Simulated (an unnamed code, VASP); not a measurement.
# SrO (Fm-3m): VASP beside the unnamed code, part 2 of 2

Wanted: the spread between two codes on one cell, functional and k mesh. The cell is taken from a series of runs on this material, whose earlier steps may have relaxed, scaled, displaced or heated it; both programs get it as it stands.

VASP 6.6.1 and the unnamed code.

So far. Step 2 (VASP: single point, HSE06): The run ends at a pressure of 2.32 GPa.

### Step 3. The unnamed code: single point, HSE06

Level of this step: the unnamed code beside VASP: Kohn-Sham DFT, plane waves, HSE06 (unnamed code).

The unnamed code runs on its PAW soft_1 files.

The same cell, functional, mesh and smearing now go to the unnamed code.

Input file input.yaml:

```yaml
crystal:
  lattice:
    - [0.0, 2.561335342, 2.561335342]
    - [2.561335342, 0.0, 2.561335342]
    - [2.561335342, 2.561335342, 0.0]
  atoms:
    - { symbol: Sr, position: [0.5, 0.5, 0.5] }
    - { symbol: O, position: [0.0, 0.0, 0.0] }
basis:
  ecutwfc: 420
  xc_grid: 2
hamiltonian:
  xc: hse06
  pseudopotentials: { kind: paw, paw: { folder: soft_1 } }
kpoints:
  mp_grid: { grid: [6, 6, 6] }
scf:
  occupations: { method: fermi_dirac, width: 0.01 }
  max_iter: 150
output:
  forces: true
  stress: true
checkpoint:
  write: "../hse06.run"
  compress: false
  write_wavefunctions: false
  write_every: 100000
```

Launch:

```console
> dft run input.yaml --threads 4 --pin off --max-ram 15073MiB --backend cpu --events-out ev --progress --plain --runs-dir out
```

Numbers of over 12 decimals in the logs are rounded to 6 here.

What it wrote:

```text
Warning: output.stress: scf.convergence.dr2_threshold = 1e-7 eV (the SCF's general default) is looser than the 2e-10 eV advised for a printed stress (1e-10 eV for each atom of the cell: 2). What an SCF threshold leaves in a stress goes as its square root, and in the free energy as the threshold itself, and one threshold admits the most on a small cell: [figures from the program's tests cut] Set scf.convergence.dr2_threshold to 2e-10 eV or tighter. The threshold is an SCF's pass mark: one that does not reach it within its budget of iterations ends unconverged, or closes short of it on a stop that the run arms, and scf.convergence.dr2_threshold's page says what that costs each kind of run
Warning: output.stress: scf.exx.energy_threshold = 1e-6 eV is looser than the 2e-8 eV advised for a stress under a hybrid functional (1e-8 eV for each atom of the cell: 2). Every SCF of the exchange loop can meet its threshold on dr2 while the loop round them stops early: no threshold on dr2 bounds what that leaves in the stress. Set scf.exx.energy_threshold to 2e-8 eV or tighter. The threshold is the loop's pass mark: a loop that does not reach it within its budget of cycles ends unconverged, and scf.exx.energy_threshold's page has the law
Engine: dft, aarch64-unknown-linux-gnu
Pseudopotentials: kind: paw
Pseudopotential: Sr, paw, valence charge 10, recommended cutoff 420 eV (normal), soft_1/Sr.paw
Pseudopotential: O, paw, valence charge 6, recommended cutoff 420 eV (normal), soft_1/O.paw
Functional definition: HSE06
  parameter a = 0.25
  parameter omega = 0.11/bohr
  exchange = pbe_x - a*pbe_x_sr(omega) + a*exact_x_sr(omega)
  correlation = pbe_c
Crystal: 2 atoms, lattice volume = 33.607 Å³
Basis set: ecut = 420 eV, 645 PW (Γ), exchange–correlation on 50×50×50 points (8 copies of the dense FFT grid, shifted against one another)
Bands: 12, of which v1, the nominal top of the filled ones, is band 8 counted from 1 (7 counted from 0)
Symmetry: 48 space group operations
Space group: Fm-3m (ITA 225), of the structure as read, at distance tolerance 3.2e-5 Å
k-points: 16 of 216
Non-local potential: Sr, projectors of the file, l = 0: 3, l = 1: 2, l = 2: 2
Non-local potential: O, projectors of the file, l = 0: 2, l = 1: 2, l = 2: 1
PAW form: soft (Blöchl's): semilocal exchange-correlation on the pseudo side does not see the compensation charge
PAW frozen core: Sr, regenerated for the run's functional, and the local potential with it (the file was generated under x = pbe(κ = 0.804, μ = 0.219515), c = pbe(β = 0.066725))
PAW frozen core: O, regenerated for the run's functional, and the local potential with it (the file was generated under x = pbe(κ = 0.804, μ = 0.219515), c = pbe(β = 0.066725))
PAW one-centre angular grid: Sr, 110 points (default); XC on 64 Gauss nodes
PAW one-centre angular grid: O, 110 points (default); XC on 96 Gauss nodes
Initial density: superposition of atomic densities (chi_scale 0.1, normalization cell, long waves kept (reshape's long-wave potential 0.00 eV rms))
Initial wavefunctions: pseudopotential atomic-orbital guess
Functional: x = pbe(κ = 0.804, μ = 0.219515), c = pbe(β = 0.066725), warm-up for x = pbe(κ = 0.804, μ = 0.219515) + 0.25 (exact − pbe) at short range (hse, ω = 0.207870 Å⁻¹), c = pbe(β = 0.066725); HSE06 as pw.x's `hse` composes it (authors' and Libxc's form: `xc: wpbeh`)
SCF iter   1: F=—  HF=-4114.970009 eV  |F-HF|=—  |Δ(HF+E_count)|=         —  Δρ=8.44e-2  dr2=2.00e0  ethr=1.00e-1  ⟨swp⟩=6.5  Hψ=710  notcnv=0
preconditioner: auto → none  [insulator: Δε(μ)=2.562 eV  Ē_g=16.073 eV  σ=0.010 eV  W_gap=1.00  n_scr=8 (ndim 8)  ℏωp=24.0 eV  f_vac=0.000  D(μ)=0.00/eV (n_scr^D=0)]
iter 2 solved again at ethr=4.94e-4 eV; its pass at ethr=1.25e-2 eV (dr2=7.91e-2 eV) is discarded
SCF iter   2: F=—  HF=-4114.591510 eV  |F-HF|=—  |Δ(HF+E_count)|=   3.78e-1  Δρ=1.60e-2  dr2=7.63e-2  ethr=4.94e-4  ⟨swp⟩=4.6  Hψ=950  notcnv=0  defer=9
SCF iter   3: F=—  HF=-4114.624857 eV  |F-HF|=—  |Δ(HF+E_count)|=   3.33e-2  Δρ=6.68e-3  dr2=1.37e-2  ethr=4.77e-4  ⟨swp⟩=3.1  Hψ=416  notcnv=0  defer=2
SCF iter   4: F=—  HF=-4114.635640 eV  |F-HF|=—  |Δ(HF+E_count)|=   1.08e-2  Δρ=1.84e-3  dr2=1.49e-3  ethr=8.56e-5  ⟨swp⟩=3.9  Hψ=484  notcnv=0  defer=4
SCF iter   5: F=-4114.635741 eV  HF=-4114.635785 eV  |F-HF|=4.37e-5  |Δ(HF+E_count)|=   1.44e-4  Δρ=3.87e-4  dr2=7.39e-5  ethr=9.29e-6  ⟨swp⟩=4.1  Hψ=515  notcnv=0  defer=4
SCF 1 stopped early in 5 iterations: F = -4114.635741 eV  dr2 = 7.39e-5
  greatest PAW one-centre occupation: 0.987 electrons in one spin orbital (limit 2), on the Sr atom at site 0 (counted from 0), in its partial waves of l = 0
Initial density: handed on by an earlier stage of this run
Initial wavefunctions: those handed on with the density
Functional: x = pbe(κ = 0.804, μ = 0.219515) + 0.25 (exact − pbe) at short range (hse, ω = 0.207870 Å⁻¹), c = pbe(β = 0.066725); HSE06 as pw.x's `hse` composes it (authors' and Libxc's form: `xc: wpbeh`)
Exchange kernel: α = 0.2500, screened, ω = 0.2079 Å⁻¹, Wigner–Seitz truncation, v(0) = 1045.8065 eV·Å³, q-mesh 6×6×6, nearest image of the exchange supercell L = 21.73 Å, pair-density grid 15×15×15, without the augmentation charges, whose exchange is taken in its separable form by FFT convolution over the k-point mesh (sized by the pseudopotential files, 20×20×20 at the most), smooth part of the exact exchange by density-matrix convolution
Frozen-core exchange: fock
SCF iter   1: F=—  HF=-4117.001375 eV  |F-HF|=—  |Δ(HF+E_count)|=         —  Δρ=8.11e-3  dr2=3.71e-2  ethr=4.62e-6  ⟨swp⟩=6.4  Hψ=896  notcnv=0
preconditioner: auto → none  [insulator: Δε(μ)=4.958 eV  Ē_g=18.521 eV  σ=0.010 eV  W_gap=1.00  n_scr=8 (ndim 8)  ℏωp=24.0 eV  f_vac=0.000  D(μ)=0.00/eV (n_scr^D=0)]
SCF iter   2: F=—  HF=-4116.991129 eV  |F-HF|=—  |Δ(HF+E_count)|=   1.02e-2  Δρ=3.55e-3  dr2=2.56e-3  ethr=4.62e-6  ⟨swp⟩=5.0  Hψ=721  notcnv=0
SCF iter   3: F=—  HF=-4116.995484 eV  |F-HF|=—  |Δ(HF+E_count)|=   4.36e-3  Δρ=1.46e-3  dr2=4.77e-4  ethr=4.62e-6  ⟨swp⟩=4.1  Hψ=608  notcnv=0  defer=1
SCF iter   4: F=—  HF=-4116.995366 eV  |F-HF|=—  |Δ(HF+E_count)|=   1.18e-4  Δρ=1.93e-4  dr2=7.76e-6  ethr=2.65e-6  ⟨swp⟩=3.2  Hψ=424  notcnv=0
SCF iter   5: F=-4116.995365 eV  HF=-4116.995365 eV  |F-HF|=7.84e-7  |Δ(HF+E_count)|=   8.60e-7  Δρ=4.07e-5  dr2=2.10e-6  ethr=3.87e-8  ⟨swp⟩=3.9  Hψ=417  notcnv=0
SCF 2 stopped early in 5 iterations: F = -4116.995365 eV  dr2 = 2.10e-6
  greatest PAW one-centre occupation: 0.988 electrons in one spin orbital (limit 2), on the Sr atom at site 0 (counted from 0), in its partial waves of l = 0
hybrid outer 1: dexx = +5.507e-3 eV, tail = 1.18e-5 eV
Exchange kernel: α = 0.2500, screened, ω = 0.2079 Å⁻¹, Wigner–Seitz truncation, v(0) = 1045.8065 eV·Å³, q-mesh 6×6×6, nearest image of the exchange supercell L = 21.73 Å, pair-density grid 15×15×15, without the augmentation charges, whose exchange is taken in its separable form by FFT convolution over the k-point mesh (sized by the pseudopotential files, 20×20×20 at the most), smooth part of the exact exchange by density-matrix convolution
Frozen-core exchange: fock
SCF iter   1: F=—  HF=-4116.995426 eV  |F-HF|=—  |Δ(HF+E_count)|=         —  Δρ=1.01e-4  dr2=1.80e-6  ethr=3.70e-7  ⟨swp⟩=4.2  Hψ=493  notcnv=0
preconditioner: auto → none  [insulator: Δε(μ)=4.791 eV  Ē_g=18.473 eV  σ=0.010 eV  W_gap=1.00  n_scr=8 (ndim 8)  ℏωp=24.0 eV  f_vac=0.000  D(μ)=0.00/eV (n_scr^D=0)]
SCF iter   2: F=—  HF=-4116.995425 eV  |F-HF|=—  |Δ(HF+E_count)|=   3.00e-7  Δρ=3.17e-5  dr2=3.40e-7  ethr=1.11e-8  ⟨swp⟩=3.1  Hψ=349  notcnv=0
SCF iter   3: F=—  HF=-4116.995425 eV  |F-HF|=—  |Δ(HF+E_count)|=   1.10e-8  Δρ=2.41e-5  dr2=2.49e-7  ethr=1.95e-9  ⟨swp⟩=3.9  Hψ=398  notcnv=0
SCF iter   4: F=—  HF=-4116.995425 eV  |F-HF|=—  |Δ(HF+E_count)|=   4.86e-8  Δρ=1.10e-5  dr2=6.65e-8  ethr=1.38e-9  ⟨swp⟩=2.0  Hψ=320  notcnv=0
SCF iter   5: F=—  HF=-4116.995426 eV  |F-HF|=—  |Δ(HF+E_count)|=   3.08e-7  Δρ=7.99e-6  dr2=1.38e-8  ethr=2.96e-10  ⟨swp⟩=4.2  Hψ=519  notcnv=0  defer=1
SCF iter   6: F=-4116.995426 eV  HF=-4116.995426 eV  |F-HF|=6.90e-10  |Δ(HF+E_count)|=   3.11e-9  Δρ=1.97e-6  dr2=1.82e-9  ethr=7.79e-11  ⟨swp⟩=2.9  Hψ=378  notcnv=0
SCF 3 converged in 6 iterations: F = -4116.995426 eV  dr2 = 1.82e-9
  Residual-converged pass: ⟨swp⟩=3.8  Hψ=415  notcnv=0  max |occ|·‖R‖ = 2.2e-6 eV (tolerance 2.4e-6 eV)  dr2=1.64e-9  dr2_onsite=8.88e-11  max |Δocc| = 0.0e0
hybrid outer 2: dexx = +4.274e-7 eV, tail = 7.70e-9 eV, Δε = 1.02e-3 eV (about 2.68e-5 eV left of the loop's levels)
hybrid SCF converged: 2 outer / 11 inner (+5 warm-up), last move |dexx| = 4.27e-7 eV, tail = 7.70e-9 eV
Stability not checked: this state was not tested for a lower state beside it, because the functional holds exact exchange (a hybrid, or Hartree-Fock), whose exchange loop this test does not read (fock_operator; see scf.lower_state_search)
Free energy (F): -4116.995426 eV
Frozen-core exchange: fock
Harris-Foulkes:  -4116.995426 eV  (|F-HF|=6.90e-10)
Internal energy: -4116.995426 eV  (E = F + TS)
E sigma→0 (E₀):  -4116.995426 eV
Fermi energy:    9.406878 eV
--- Per-component energies (eV) ---
  E_band       = -83.083613
  E_kinetic    = 405.827601
  E_local      = -874.902476  (includes V_loc(G=0)·N_el)
  E_nonlocal   = 283.678929
  E_hartree    = 233.423064
  E_xc         = -199.429539
  E_vxc        = -199.564771  (∫ρ·V_xc dr)
  E_exx        = -43.001930  (= α·E_x^exact, valence–valence)
  E_paw        = -2862.024958  (= ΣΔE_a)
  E_vpaw       = -78.965925  (= ΣTr[D̂ρ^β])
  E_aug_tail   = 0.000735  (compensation charges beyond the density's cutoff)
  E_ewald      = -1060.168178
  E_core_change = -0.398679  (= ΣΔE_core)
  E_smearing   = -0.000000  (= −TS)
  E_closure    = 0.000004  (closes the sum)
  Σ components = -4116.995426   (vs F -4116.995426, Δ=-9.09e-13)
--- Forces (eV/Å), atoms counted from 1 ---
  atom   1  Sr    -0.00000000     0.00000000    -0.00000000
  atom   2  O     -0.00000000     0.00000000     0.00000000
  max |Σ_I F_I| component: 4.60e-30 eV/Å
--- Stress (GPa, compression-positive) ---
        1.738467       0.000000      -0.000000
        0.000000       1.738467      -0.000000
       -0.000000      -0.000000       1.738467
  P = ⅓ Tr σ = 1.7385 GPa (17.385 kbar)
--- Band table (eV; the first three rows and the last of 16) ---
  k-point 0: bands = ["-27.1429", "-9.5338", "-7.4908", "-7.4908", "-7.4908", "7.0110", "7.0110", "7.0110", "12.5952"]
  k-point 1: bands = ["-27.1040", "-9.9580", "-7.5106", "-7.5106", "-7.1541", "6.2914", "6.6720", "6.6720", "13.7761"]
  k-point 2: bands = ["-27.0249", "-10.5941", "-7.5494", "-7.5494", "-6.6942", "5.2057", "6.0797", "6.0797", "14.9178"]
  k-point 15: bands = ["-26.9381", "-9.9519", "-8.4014", "-8.0715", "-7.2498", "6.0769", "6.5635", "6.6976", "13.2471"]
  guard bands above this table: 3 of the run's 12 bands. The solve was not asked for them (output.publish_guard_bands: true or output.eigenvalues: true publishes all)
```

Elapsed: 5.1 s, on 4 threads of Arm Neoverse V1, shared host; peak memory 0.83 GiB.

The run ends at a pressure of 1.74 GPa.

### Step 4. Comparison

Known differences besides the potentials themselves: exact exchange at q = 0 is treated differently, which shows on coarse meshes; VASP keeps PBE cores, the unnamed code makes them for the functional; the cutoff is 420 eV in the unnamed code and 520 eV in VASP; VASP takes a coarser grid for exact exchange (PRECFOCK = Fast). Total energies have different zeros and are not compared.

The two programs side by side:

| quantity | unnamed code | VASP | difference |
| --- | --- | --- | --- |
| pressure (GPa) | 1.74 | 2.32 | -0.58 |
| gap on the k mesh (eV) | 4.792 | 4.738 | +0.054 |

A gap on the mesh is an upper bound, since the band edges may lie between its points.

### Step 5. Results

```yaml
difference_in_gap_on_the_k_mesh_single_point_hse06: 0.054 eV
difference_in_pressure_single_point_hse06: -0.58 GPa
```

The difference in gap on the k mesh is 0.054 eV (single point, HSE06), within the 0.08 eV picked in this series as the mark of a large difference. Such differences can come from data sets, numerical settings and the points named under the comparisons, not from the functional's error against experiment.

[Lines on the potential files, build, host, timing and source positions are cut from VASP's logs without a mark.]

[Logs are printed without paths, hosts, clocks, repeated set-up lines and the standing remarks that a program may print on its own settings, such as how far it seeks lower states.]

[Hosts, paths, dates, database ids (printed as entryN), source tags and the programs' standing remarks are cut or masked in the printed files.]

[VASP runs that did not converge can be left out without a line of their own.]
